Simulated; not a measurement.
# Bi2S2O (P4/nmm): settings compared

Aim: see how the results for Bi2S2O move with the level of theory and the settings. Levels: LDA, PBEsol, r2SCAN. Tasks: band structure.

All numbers are computed with an electronic-structure code; they aren't measurements. Logs are shortened: lines on timing, memory, paths and dates and some standing lists are left out, and cuts for length are marked.

**1. Starting point**

It takes space group P4/nmm (No. 129, tetragonal). The conventional cell has a = 3.954 Å, b = 3.954 Å, c = 14.051 Å, α = 90.00°, β = 90.00°, γ = 90.00°. Around Bi (site symmetry 4mm) lie 4 O at 2.34 Å. Bi (site symmetry 4mm) is surrounded by 5 S at 2.52 to 2.82 Å. S (site symmetry 4mm) is surrounded by 1 Bi at 2.52 Å. S (site symmetry 4mm) is surrounded by 4 Bi at 2.82 Å. O (site symmetry -4m2) is surrounded by 4 Bi at 2.34 Å.

The cell comes from a database or a generator and needn't be the stable form of this composition.

**2. Band structure, LDA**

Input file input.yaml:

```yaml
crystal:
  lattice:
    - [3.95410139, 0.0, 0.0]
    - [0.0, 3.95410139, 0.0]
    - [0.0, 0.0, 14.05057958]
  atoms:
    - { symbol: Bi, position: [0.0, 0.5, 0.41090686] }
    - { symbol: Bi, position: [0.5, 0.0, 0.58909314] }
    - { symbol: Bi, position: [0.5, 0.0, 0.13350417] }
    - { symbol: Bi, position: [0.0, 0.5, 0.86649583] }
    - { symbol: S, position: [0.5, 0.0, 0.31251248] }
    - { symbol: S, position: [0.0, 0.5, 0.68748752] }
    - { symbol: S, position: [0.0, 0.5, 0.10568659] }
    - { symbol: S, position: [0.5, 0.0, 0.89431341] }
    - { symbol: O, position: [0.5, 0.5, 0.5] }
    - { symbol: O, position: [0.0, 0.0, 0.5] }
hamiltonian:
  xc: lda
  pseudopotentials: { kind: paw }
kpoints:
  mp_grid: { grid: [7, 7, 2] }
  band_path:
    path:
      - [[0.0, 0.0, 0.0], [0.0, 0.5, 0.0], [0.5, 0.5, 0.0], [0.0, 0.0, 0.0], [0.0, 0.0, 0.5], [0.0, 0.5, 0.5], [0.5, 0.5, 0.5], [0.0, 0.0, 0.5]]
      - [[0.0, 0.5, 0.0], [0.0, 0.5, 0.5]]
      - [[0.5, 0.5, 0.0], [0.5, 0.5, 0.5]]
    npoints: 10
scf:
  occupations: { method: fermi_dirac, width: 0.05 }
  n_extra_bands: 25
output:
  forces: true
  stress: true
  eigenvalues: true
  fatbands: true
  write_density: true
  write_potential: true
  elf: true
  volumetric_format: npy
```

Potentials or basis: built-in PAW.

Started as:

```console
$ dft run input.yaml --threads 4 --pin off --max-ram 11264MiB --backend cpu --events-out ev --progress --plain --runs-dir out
```

Log:

```text
Warning: RAYON_NUM_THREADS=4 ignored (pool sized by the plan → 4); use --threads N
scf.n_extra_bands = 25 over 48 filled bands (N_el = 96.0): the run solves 73 bands
Engine: dft, x86_64-unknown-linux-gnu
Pseudopotentials: kind: paw
Pseudopotential: Bi, paw, valence charge 15, recommended cutoff 420 eV (normal), Bi.paw
Pseudopotential: S, paw, valence charge 6, recommended cutoff 420 eV (normal), S.paw
Pseudopotential: O, paw, valence charge 6, recommended cutoff 420 eV (normal), O.paw
Functional definition: SPW92
  exchange = slater_x
  correlation = pw_c
Crystal: 10 atoms, lattice volume = 219.680 Å³
Basis set: ecut = 420 eV, 4319 PW (Γ)
Bands: 73, of which v1, the nominal top of the filled ones, is band 48 counted from 1 (47 counted from 0)
Symmetry: 16 space group operations
Space group: P4/nmm (ITA 129), of the structure as read, at distance tolerance 6.0e-5 Å
k-points: 20 of 98
Non-local potential: Bi, projectors of the file, l = 0: 2, l = 1: 2, l = 2: 2, l = 3: 2
Non-local potential: S, projectors of the file, l = 0: 2, l = 1: 2, l = 2: 2
Non-local potential: O, projectors of the file, l = 0: 2, l = 1: 2, l = 2: 1
PAW form: soft (Blöchl's): semilocal exchange-correlation on the pseudo side does not see the compensation charge
PAW frozen core: Bi, regenerated for the run's functional, and the local potential with it (the file was generated under x = pbe(κ = 0.804, μ = 0.2195149727645171), c = pbe(β = 0.06672455060314922))
PAW frozen core: S, regenerated for the run's functional, and the local potential with it (the file was generated under x = pbe(κ = 0.804, μ = 0.2195149727645171), c = pbe(β = 0.06672455060314922))
PAW frozen core: O, regenerated for the run's functional, and the local potential with it (the file was generated under x = pbe(κ = 0.804, μ = 0.2195149727645171), c = pbe(β = 0.06672455060314922))
PAW one-centre angular grid: Bi, 590 points (default); XC on 64 Gauss nodes
PAW one-centre angular grid: S, 110 points (default); XC on 64 Gauss nodes
PAW one-centre angular grid: O, 110 points (default); XC on 64 Gauss nodes
Initial density: superposition of atomic densities (neutral atoms: chi_scale 0, normalization atom), corrected by the library's trained network
Initial wavefunctions: pseudopotential atomic-orbital guess
Functional: x = slater, c = lda
SCF iter   1: F=—  HF=-52934.025134 eV  |F-HF|=—  |Δ(HF+E_count)|=         —  Δρ=1.06e-2  dr2=4.02e-1  ethr=1.77e-3  ⟨swp⟩=6.2  Hψ=6648  notcnv=0  defer=198
preconditioner: auto → Resta (q_TF=auto, 2.377 Å⁻¹)  ε∞=2.6  [insulator: Δε(μ)=0.996 eV  Ē_g=19.322 eV  σ=0.050 eV  W_gap=1.00  n_scr=50 (ndim 8)  ℏωp=24.5 eV  f_vac=0.004  D(μ)=0.00/eV (n_scr^D=0)  ε∞_Penn≈2.6]
SCF iter   2: F=—  HF=-52933.970161 eV  |F-HF|=—  |Δ(HF+E_count)|=   5.50e-2  Δρ=4.84e-3  dr2=8.88e-2  ethr=4.19e-4  ⟨swp⟩=1.9  Hψ=1754  notcnv=0  defer=297
SCF iter   3: F=—  HF=-52933.952272 eV  |F-HF|=—  |Δ(HF+E_count)|=   1.79e-2  Δρ=7.66e-4  dr2=2.87e-3  ethr=9.25e-5  ⟨swp⟩=2.0  Hψ=1592  notcnv=0  defer=323
SCF iter   4: F=—  HF=-52933.951748 eV  |F-HF|=—  |Δ(HF+E_count)|=   5.24e-4  Δρ=1.35e-4  dr2=1.34e-4  ethr=2.99e-6  ⟨swp⟩=2.1  Hψ=1520  notcnv=0  defer=323
SCF iter   5: F=—  HF=-52933.951738 eV  |F-HF|=—  |Δ(HF+E_count)|=   1.05e-5  Δρ=4.80e-5  dr2=4.98e-6  ethr=1.39e-7  ⟨swp⟩=2.4  Hψ=1807  notcnv=0  defer=323
SCF iter   6: F=—  HF=-52933.952009 eV  |F-HF|=—  |Δ(HF+E_count)|=   2.72e-4  Δρ=9.93e-6  dr2=2.75e-7  ethr=5.18e-9  ⟨swp⟩=2.5  Hψ=2039  notcnv=0  defer=331
SCF iter   7: F=-52933.952009 eV  HF=-52933.952009 eV  |F-HF|=2.52e-9  |Δ(HF+E_count)|=   3.34e-9  Δρ=2.04e-6  dr2=1.10e-8  ethr=1.04e-10  ⟨swp⟩=18.8  Hψ=12605  notcnv=0
SCF 1 converged in 7 iterations: F = -52933.952009 eV  dr2 = 1.10e-8
NSCF: frozen V_eff on 93 k-points
SCF converged after 7 iterations
Free energy (F): -52933.952009 eV
Harris-Foulkes:  -52933.952009 eV  (|F-HF|=2.52e-9)
Internal energy: -52933.952005 eV  (E = F + TS)
E sigma→0 (E₀):  -52933.952007 eV
Entropy (-TS):   -0.000004 eV (-0.000 meV/atom)
Fermi energy:    8.704384 eV
--- Per-component energies (eV) ---
  E_band       = -443.750923
  E_kinetic    = 1979.689077
  E_local      = -8874.230387  (includes V_loc(G=0)·N_el)
  E_nonlocal   = 2485.926375
  E_hartree    = 3167.617150
  E_xc         = -1133.753645
  E_vxc        = -1117.625842  (∫ρ·V_xc dr)
  E_paw        = -43979.810260  (= ΣΔE_a)
  E_vpaw       = -1252.749450  (= ΣTr[D̂ρ^β])
  E_aug_tail   = 0.002863  (compensation charges beyond the density's cutoff)
  E_ewald      = -6580.180271
  E_core_change = 0.787094  (= ΣΔE_core)
  E_smearing   = -0.000004  (= −TS)
  E_closure    = -0.000000  (closes the sum)
  Σ components = -52933.952009   (vs F -52933.952009, Δ=0.00e0)
--- Forces (eV/Å), atoms counted from 1 ---
  atom   1  Bi     0.00000000     0.00000000     0.09418480
  atom   2  Bi     0.00000000     0.00000000    -0.09418480
  atom   3  Bi     0.00000000     0.00000000     0.01819499
  atom   4  Bi     0.00000000     0.00000000    -0.01819499
  atom   5  S      0.00000000     0.00000000     0.09742730
  atom   6  S      0.00000000     0.00000000    -0.09742730
  atom   7  S      0.00000000     0.00000000    -0.02030932
  atom   8  S      0.00000000     0.00000000     0.02030932
  atom   9  O      0.00000000     0.00000000    -0.00000000
  atom  10  O      0.00000000     0.00000000     0.00000000
  max |Σ_I F_I| component: 4.16e-17 eV/Å
--- Stress (GPa, compression-positive) ---
       -3.652122       0.000000       0.000000
        0.000000      -3.652122       0.000000
        0.000000       0.000000      -3.072040
  P = ⅓ Tr σ = -3.4588 GPa (-34.588 kbar)
--- Band table (eV; the first three rows and the last of 20) ---
  k-point 0: bands = ["-14.4689", "-14.4680", "-14.4331", "-14.4324", "-14.4308", "-14.4274", "-14.3625", "-14.3625", "-14.3592", "-14.3592", "-14.3100", "-14.1449", "-14.1449", "-14.1391", "-14.1246", "-14.1072", "-14.0797", "-14.0783", "-14.0783", "-14.0523", "-10.5315", "-8.0514", "-5.7857", "-5.4459", "-3.9098", "-3.5568", "-1.5196", "-0.1475", "0.2645", "1.2056", "3.0427", "3.0427", "4.3220", "4.9577", "4.9577", "5.2998", "5.2998", "5.6379", "5.8290", "5.9697", "5.9697", "6.6729", "7.1298", "7.1298", "7.2691", "7.3314", "7.4939", "7.4939", "9.5737", "10.2916", "12.0276", "12.1903", "12.1903", "12.4349", "13.0118", "13.0843", "13.0843", "13.1632", "13.5024", "13.5024", "14.5718", "14.5718", "14.6044", "15.1324", "15.2696", "15.8900", "16.4319", "16.4319", "18.0980", "18.4711", "18.5060", "18.6989", "18.8253"]
  k-point 1: bands = ["-14.4689", "-14.4680", "-14.4331", "-14.4324", "-14.4308", "-14.4274", "-14.3625", "-14.3625", "-14.3592", "-14.3592", "-14.3100", "-14.1449", "-14.1449", "-14.1391", "-14.1246", "-14.1073", "-14.0797", "-14.0783", "-14.0783", "-14.0523", "-10.5315", "-8.0514", "-5.8004", "-5.4156", "-4.0223", "-3.4365", "-1.5321", "-0.3489", "0.6392", "1.0163", "3.0429", "3.0429", "4.2806", "4.9466", "4.9466", "5.3181", "5.3181", "5.8293", "5.8483", "5.9650", "5.9650", "6.5308", "7.1091", "7.1091", "7.1323", "7.3655", "7.5125", "7.5125", "9.6816", "10.4133", "11.9620", "12.2703", "12.2703", "12.4436", "12.6704", "12.8265", "12.8265", "13.1305", "13.7399", "13.7399", "14.5142", "14.5142", "14.8970", "14.9540", "15.6313", "16.3080", "16.4399", "16.4399", "17.2277", "18.0993", "18.6898", "18.7546", "18.7546"]
  k-point 2: bands = ["-14.4632", "-14.4624", "-14.4368", "-14.4362", "-14.4265", "-14.4234", "-14.3647", "-14.3621", "-14.3619", "-14.3592", "-14.3043", "-14.1442", "-14.1432", "-14.1304", "-14.1239", "-14.1046", "-14.0974", "-14.0936", "-14.0686", "-14.0544", "-10.3959", "-8.1409", "-5.6256", "-5.2924", "-3.7956", "-3.4993", "-1.7037", "-0.4461", "-0.1743", "0.7522", "3.0829", "3.1750", "4.1292", "5.0062", "5.1531", "5.4325", "5.4875", "5.8202", "5.8332", "5.9326", "6.0770", "6.3159", "7.0565", "7.2003", "7.2093", "7.3471", "7.5367", "7.5386", "10.2827", "10.6761", "11.6484", "11.8262", "11.9686", "12.0698", "12.3596", "12.4576", "12.9569", "13.1330", "13.2198", "14.0242", "14.1064", "14.1296", "15.0841", "15.4744", "15.6633", "15.9685", "16.3501", "16.5450", "17.7702", "17.8182", "18.4346", "18.9276", "18.9809"]
  k-point 19: bands = ["-14.4848", "-14.4848", "-14.4061", "-14.4060", "-14.3962", "-14.3960", "-14.3735", "-14.3735", "-14.3689", "-14.3687", "-14.3034", "-14.2961", "-14.1167", "-14.1137", "-14.0818", "-14.0795", "-14.0763", "-14.0747", "-14.0656", "-14.0617", "-8.9508", "-8.8054", "-3.7022", "-3.6247", "-3.2657", "-3.2478", "-2.4000", "-2.2567", "-1.1935", "-1.1707", "2.8236", "2.9363", "3.2984", "3.3741", "3.3884", "3.6141", "4.2631", "4.7845", "5.4798", "5.5708", "5.6147", "6.1213", "6.6390", "6.7187", "6.7676", "6.8366", "7.1334", "7.2203", "11.1361", "11.3686", "11.6906", "11.7962", "12.1618", "12.2624", "12.6424", "12.8340", "13.6260", "13.6365", "14.2221", "14.3682", "14.4910", "14.7882", "16.9453", "17.2865", "17.4151", "17.4361", "18.1536", "18.3952", "18.8441", "18.8804", "20.0149", "20.2451", "20.5892"]
```

Run time: 14 s. Hardware: 4 threads of Intel Xeon 6975P-C (Granite Rapids), shared host; peak memory 1.2 GiB.

Results:

- Free energy: -52933.9520 eV
- Pressure: -3.5 GPa
- Largest force: 0.097 eV/Å
- Band gap on the k mesh: 1.07 eV, direct
- Band gap along the path: 0.90 eV, direct

Forces on the atoms (eV/Å):
```
Bi   0.000  0.000  0.094
Bi   0.000  0.000 -0.094
Bi   0.000  0.000  0.018
Bi   0.000  0.000 -0.018
S    0.000  0.000  0.097
S    0.000  0.000 -0.097
S    0.000  0.000 -0.020
S    0.000  0.000  0.020
O    0.000  0.000  0.000
O    0.000  0.000  0.000
```

Stress tensor (GPa, compression positive):
```
-3.65  0.00  0.00
 0.00 -3.65  0.00
 0.00  0.00 -3.07
```

Levels at the corners of the path, in eV from the valence-band top:
```tsv
point	band 46	band 47	band 48	band 49	band 50	band 51
Γ	-0.91	-0.75	-0.75	1.33	2.05	3.79
X	-0.49	-0.01	-0.01	0.91	0.91	1.45
M	-1.46	-1.15	-1.15	2.82	2.82	3.87
Γ	-0.91	-0.75	-0.75	1.33	2.05	3.79
Z	-0.88	-0.73	-0.73	1.44	2.17	3.72
R	-0.52	-0.01	-0.01	0.91	0.91	1.45
A	-1.50	-1.02	-1.02	2.99	2.99	3.63
Z	-0.88	-0.73	-0.73	1.44	2.17	3.72
X	-0.49	-0.01	-0.01	0.91	0.91	1.45
R	-0.52	-0.01	-0.01	0.91	0.91	1.45
M	-1.46	-1.15	-1.15	2.82	2.82	3.87
A	-1.50	-1.02	-1.02	2.99	2.99	3.63
```

Caveat: the k mesh misses the band edges, so the gap on the mesh is wider than the one along the path; spin-orbit coupling is left out, which as a rule narrows the gap of such compounds by several tenths of an eV; the PAW data sets come from PBE, with cores solved anew for the run's functional, which leaves a small shift of forces and pressure.

[end of part 1 of 2]
